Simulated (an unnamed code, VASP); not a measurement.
Two plane-wave programs on TiH

Contents of POSCAR:

```
TiH
1.0
    2.9474928546      0.0000000000      0.0000000000
    0.0000000000      2.9474928546      0.0000000000
    0.0000000000      0.0000000000      4.5681404800
Ti H
2 2
Direct
    0.0000000000      0.5000000000      0.0000000000
    0.5000000000      0.0000000000      0.5000000000
    0.0000000000      0.0000000000      0.7500000000
    0.0000000000      0.0000000000      0.2500000000
```

INCAR.step1

```
ALGO = Normal
EDIFF = 1E-5
ENCUT = 520
GGA = PE
ISIF = 2
ISMEAR = -1
LASPH = T
LCHARG = F
LREAL = F
LWAVE = T
NBANDS = 21
NELM = 60
PREC = Accurate
SIGMA = 0.05
```

INCAR.step2

```
AEXX = 0.2
ALGO = Normal
EDIFF = 1E-6
ENCUT = 520
GGA = PE
HFSCREEN = 0.2
ISIF = 2
ISMEAR = -1
ISTART = 1
LASPH = T
LCHARG = F
LHFCALC = T
LREAL = F
LWAVE = F
NBANDS = 21
NELM = 60
PREC = Accurate
PRECFOCK = Fast
SIGMA = 0.05
```

Contents of KPOINTS:

```
k-points
0
Gamma
  5 5 3
```

Contents of input.yaml:

```yaml
crystal:
  lattice:
    - [2.9474928546, 0.0, 0.0]
    - [0.0, 2.9474928546, 0.0]
    - [0.0, 0.0, 4.56814048]
  atoms:
    - { symbol: Ti, position: [0.0, 0.5, 0.0] }
    - { symbol: Ti, position: [0.5, 0.0, 0.5] }
    - { symbol: H, position: [0.0, 0.0, 0.75] }
    - { symbol: H, position: [0.0, 0.0, 0.25] }
hamiltonian:
  xc: { exchange: pbe, correlation: pbe, exx: { coeff: 0.2, omega: 0.2 } }
  pseudopotentials: { kind: paw }
kpoints:
  mp_grid: { grid: [5, 5, 3] }
scf:
  occupations: { method: fermi_dirac, width: 0.05 }
output:
  forces: true
  stress: true
  eigenvalues: true
```

The cell comes from a database or a generator and needn't be the stable form of this composition.

Alike in both runs: task single point; functional HSE(alpha, omega); k mesh 5 × 5 × 3; occupations fermi-dirac, width 0.05 eV; no spin polarisation.

|  | VASP | unnamed code |
| --- | --- | --- |
| version | VASP 6.6.1 | unnamed code |
| potentials or method | VASP PAW PBE potentials, release 64 (Ti_sv, H) | unnamed-code PAW |
| plane-wave cutoff (eV) | 520 | 420 |
| valence electrons in the cell | 26 | 26 |

|  | VASP | unnamed code | unnamed code less VASP |
| --- | --- | --- | --- |
| gap on the k mesh at the Fermi level (eV) | 0.07 | 0.07 | 0.000 |
| least direct gap on the mesh (eV) | 0.33 | 0.33 | +0.003 |
| pressure (GPa) | -2.1 | -1.9 | +0.18 |
| largest component of the traceless stress (GPa) | 0.60 | 0.59 | -0.012 |

With one functional, cell and mesh, what is left measures potentials, basis and numerics.

Caveats: the k mesh is coarse (spacing up to 0.46 Å⁻¹), so the values aren't converged, least of all with exact exchange; the PAW data sets were made with another functional, which shifts forces and pressure a little (VASP); an odd mesh through Γ misses points on the zone boundary, where band edges often lie (VASP); the PAW data sets come from PBE, with cores solved anew for the run's functional, which leaves a small shift of forces and pressure (unnamed code); the thresholds are loose for stress (unnamed code).

Time and hardware:

- unnamed code: 8.6 s of wall time on 1 NVIDIA H100 GPU, with 2 threads of an AMD EPYC 7R13 (Zen 3).

Each run was timed once on a host shared with other jobs, which can slow it. A time includes anything else that the run computed. The unnamed code was a development build. These times show the scale of the cost.
